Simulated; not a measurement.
# Al2O3 with Br replacing O: gradients before and after relaxing the atoms

Start: a supercell of Al2O3 (space group Pbcn) built from a Materials Project structure (computed, not necessarily an observed phase), with all atoms left at the host's positions.

Space group C2 (No. 5); a = 9.9708, b = 9.6939, c = 8.6673 Å, β = 125.11°.

```
site  Wyckoff  site symmetry       x       y       z
 Al1       4c              1  0.4145  0.2489  0.6096
 Al2       4c              1  0.9145  0.2489  0.6096
 Al5       4c              1  0.3049  0.2511  0.8904
 Al6       4c              1  0.8049  0.2511  0.8904
 Al9       4c              1  0.3355  0.5011  0.3904
Al10       4c              1  0.8355  0.5011  0.3904
Al13       4c              1  0.4451  0.4989  0.1096
Al14       4c              1  0.9451  0.4989  0.1096
 O17       4c              1  0.2470  0.3215  0.3460
 O18       4c              1  0.7470  0.3215  0.3460
 O21       4c              1  0.4010  0.6785  0.1540
 O22       4c              1  0.4010  0.1785  0.1540
 O25       4c              1  0.5030  0.4285  0.6540
 O26       4c              1  0.0030  0.4285  0.6540
 O29       4c              1  0.8490  0.5715  0.8460
 O30       4c              1  0.8490  0.0715  0.8460
  Br       2a              2  0.5000  0.3503  0.0000
 O34       2a              2  0.0000  0.3503  0.0000
 O35       2b              2  0.5000  0.6497  0.5000
 O36       2b              2  0.5000  0.1497  0.5000
 O37       4c              1  0.7500  0.3997  0.0000
 O39       4c              1  0.7500  0.6003  0.5000
```

One atom of each set is listed; the run and its k-mesh use a cell of 40 atoms with edges of 6.95, 8.67, 8.59 Å.

Computed with an electronic-structure code: DFT, PBE, plane waves and PAW, scalar-relativistic, 420 eV cutoff, Γ-centred 3×3×3 k-points, Fermi–Dirac smearing 0.01 eV, cell charge +1.

The largest force at the start is 16 eV/Å. Relaxing the ions at fixed cell moves them by 0.519 Å at most (atom 7, Al) and 0.146 Å rms.

```
site  moved (Å)                  first shell before                         first shell after  V_zz before (10²¹ V/m²)  η before
 Al2      0.113                  6 O at 1.87–2.03 Å                        6 O at 1.88–1.94 Å                     1.46      0.68
 Al5      0.519  1 Br at 1.87 Å, 5 O at 1.89–2.03 Å        4 O at 1.76–2.08 Å, 1 Br at 2.22 Å                    -3.19      0.41
 Al6      0.053                  6 O at 1.87–2.03 Å                        6 O at 1.89–2.10 Å                     1.15      0.72
Al13      0.142  5 O at 1.87–2.03 Å, 1 Br at 1.97 Å        5 O at 1.78–2.04 Å, 1 Br at 2.31 Å                    -1.92      0.88
Al14      0.020                  6 O at 1.87–2.03 Å                        6 O at 1.85–2.10 Å                     1.20      0.51
 O21      0.167                 4 Al at 1.89–2.03 Å                       4 Al at 1.76–2.10 Å                    -4.05      0.22
 O22      0.121                 4 Al at 1.89–2.03 Å  3 Al at 1.86–1.95 Å; also 1 Al at 2.43 Å                    -2.53      0.39
 O29      0.119                 4 Al at 1.89–2.03 Å                       4 Al at 1.86–2.10 Å                    -3.61      0.06
 O30      0.028                 4 Al at 1.89–2.03 Å                       4 Al at 1.91–2.04 Å                    -3.60      0.42
  Br      0.263                 4 Al at 1.87–1.97 Å                       4 Al at 2.22–2.31 Å                    -8.61      0.19
 O34      0.054                 4 Al at 1.87–1.97 Å                       4 Al at 1.89–1.95 Å                    -3.19      0.21
 O35      0.049                 4 Al at 1.87–1.97 Å                       4 Al at 1.91–2.02 Å                    -2.95      0.36
 O37      0.032                 4 Al at 1.87–1.97 Å                       4 Al at 1.85–2.08 Å                    -3.18      0.18
```

Problem. How do the gradients change?

Solution. 

```tsv
site	V_zz after	η after	change of V_zz
Al2	0.73	0.24	-0.73
Al5	-3.66	0.69	-0.47
Al6	1.79	0.57	+0.64
Al13	-2.17	0.66	-0.25
Al14	-1.80	0.64	–
O21	-3.25	0.52	+0.80
O22	-6.69	0.21	-4.16
O29	-4.88	0.90	-1.27
O30	-3.42	0.13	+0.18
Br	-5.31	0.36	–
O34	-2.47	0.95	+0.72
O35	-1.94	0.12	+1.01
O37	3.20	0.51	–
```

The largest change of V_zz along a kept axis is on O22, from -2.53 to -6.69. The whole tensor moves most on Br, by 9.90 along its most changed direction. In per cent, |V_zz| changes by -50 to +56 on Al, -34 to +164 on O (all sites that start above 0.5, bar those whose gradient vanishes or changes sign or whose main axis turns by over 40°). Where |V_zz| stays above 0.1 and the axes keep their order, η moves most on O29, from 0.06 to 0.90. On O21, O30, O35, Al13, Al2 V_xx and V_yy change places (or their axes turn by over 50°), so the two values of η hide a larger change. On Br, O37, Al14 the largest principal value lies along another axis in the second run, so the two V_zz can't be compared directly. The table leaves out 9 of the 22 sites, with |V_zz| up to 4.29; their tensors move by 2.42 at most along any direction. The statements above cover all sites. The host's own positions weren't relaxed first, so part of the change far from the defect can be the host's relaxation.

The defect repeats with the cell of 40 atoms, so it feels its images: sites between two images don't show the values beside a lone defect, and zeros or small values of η there can come from the images' arrangement. Al and O carry a gradient in the pure host already, so the values there aren't the defect's effect alone. A uniform background compensates the cell's charge.
Before: The cell keeps the host's lattice, where the PBE pressure is 19 GPa (in a charged cell this depends on the convention for the mean potential). The neighbours have not yet relaxed around the defect (largest force 16 eV/Å), so the values at and beside it are those of a strained start, not of the defect in a real crystal.
After: The relaxation keeps the site symmetry 2 of the start, so the impurity can move only along its axis; a start off the site could end lower. The cell keeps the host's lattice, where the PBE pressure is 14 GPa (in a charged cell this depends on the convention for the mean potential).

Of two timed runs behind this (inputs of 40 atoms), the shorter took 1.9 min of wall time and the longer 6.7 min, on one thread of Arm Neoverse V1. Launch command: `dft run input.yaml --threads 1 --pin off --max-ram 3072MiB --backend cpu --events-out ev --progress --plain --runs-dir out`. The machines were shared with other jobs. The program was a development build.
